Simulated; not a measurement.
# CuCl2: the effect of functional

CuCl2:

```
CELL_PARAMETERS angstrom
4.49031 0.00000 0.00000
0.00000 4.49031 0.00000
0.00000 0.00000 4.28873
ATOMIC_POSITIONS crystal
Cu 0.00000 0.00000 0.00000
Cl 0.00000 0.50000 0.00000
Cl 0.50000 0.00000 0.00000
```

Measurements of this composition are mostly on another form, of space group No. 12.

The cell isn't the ideal one: volume scaled by 0.98.

Alike in all runs:

```yaml
Program: an electronic-structure code
Task: single point
Potentials_or_basis: built-in PAW
k_mesh: 6 × 6 × 6
Occupations: fermi-dirac, width 0.05 eV
Spin: no spin polarisation
```

Problem. One run gave: pressure -0.1 GPa. Which functional did it use?
A. PBEsol
B. LDA
C. r2SCAN

Solution. C.

```csv
functional,cutoff,pressure (GPa)
LDA,420 eV (not typed: the program's choice for these potentials),-2.7
PBEsol,420 eV (not typed: the program's choice for these potentials),-1.0
r2SCAN,500 eV (not typed: the program's choice for these potentials),-0.1
```

Caveats: an odd number of electrons without spin polarisation forces a metal; a magnetic or distorted state may lie lower; the run has no spin polarisation; the PAW data sets come from PBE, with cores solved anew for the run's functional, which leaves a small shift of forces and pressure; this functional lacks dispersion, which binds the layers, so the pressure and a relaxed spacing across them are unreliable (some runs).

Wall-clock times with 3 atoms in the input: PBEsol single point, 3.1 s; LDA single point, 3.3 s; r2SCAN single point, 8.9 s. They ran on one thread of Intel Xeon at 2.3 GHz. Launch command: `dft run input.yaml --threads 1 --pin off --max-ram 3584MiB --backend cpu --events-out ev --progress --plain --runs-dir out`. This isn't a like-for-like benchmark. The hosts were shared, and the program was a development build.
